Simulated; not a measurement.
An input and the part of its output that reports the observables at the nuclei.

The start is a COD entry (perhaps calculated rather than measured).

```yaml
crystal:
  lattice:
    - [2.6222203749, 1.5139396393, 4.70307]
    - [-2.6222203749, 1.5139396393, 4.70307]
    - [0.0, -3.0278792786, 4.70307]
  atoms:
    - { symbol: Sc, position: [0.5, 0.5, 0.5] }
    - { symbol: Sc, position: [0.0, 0.0, 0.0] }
    - { symbol: F, position: [0.3523, 0.75, 0.1477] }
    - { symbol: F, position: [0.1477, 0.3523, 0.75] }
    - { symbol: F, position: [0.75, 0.1477, 0.3523] }
    - { symbol: F, position: [0.6477, 0.25, 0.8523] }
    - { symbol: F, position: [0.8523, 0.6477, 0.25] }
    - { symbol: F, position: [0.25, 0.8523, 0.6477] }
kpoints:
  mp_grid: { grid: [8, 8, 8] }
scf:
  occupations: { method: fermi_dirac, width: 0.01 }
hamiltonian:
  xc: r2scan
  pseudopotentials: { kind: paw }
output:
  forces: true
  stress: true
  populations: true
  efg: { quadrupole_moments_barn: { Sc: -0.22 }, contact_densities: true }
relax:
  f_tol: 0.02
  max_steps: 60
```

```sh
dft run input.yaml --threads 1 --pin off --max-ram 3072MiB --backend cpu --events-out ev --progress --plain --runs-dir out
```

The run relaxes the ions first, and the block belongs to the relaxed positions.

Of the output, the block on the nuclei alone is shown; the set-up, the SCF iterations, energies, forces and stress are cut. One atom of each set with nearly equal values is shown.

```
--- PAW observables at the nuclei: V_zz in 10²¹ V/m², potentials from the cell's mean, atoms counted from 1 ---
  atom   1  Sc V_zz =    -0.464714   η = 0.0000   by run symmetry: allowed   C_q = +2.4721 MHz
            electrostatic potential = -2362.886575 V   contact ρ = 48503.275598 e/Å³
  atom   3  F  V_zz =    +5.063407   η = 0.2055   by run symmetry: allowed
            electrostatic potential = -735.526595 V   contact ρ = 3119.838063 e/Å³
```

The relaxation (4 steps) took 2.2 min of wall time (2.2 min of CPU time) and 1.1 GiB at its peak, on 1 thread of Arm Neoverse V1 (aarch64; 8 cores open to the job, memory cap 3.0 GiB, no GPU), a shared host with a load of 0.7 a core.
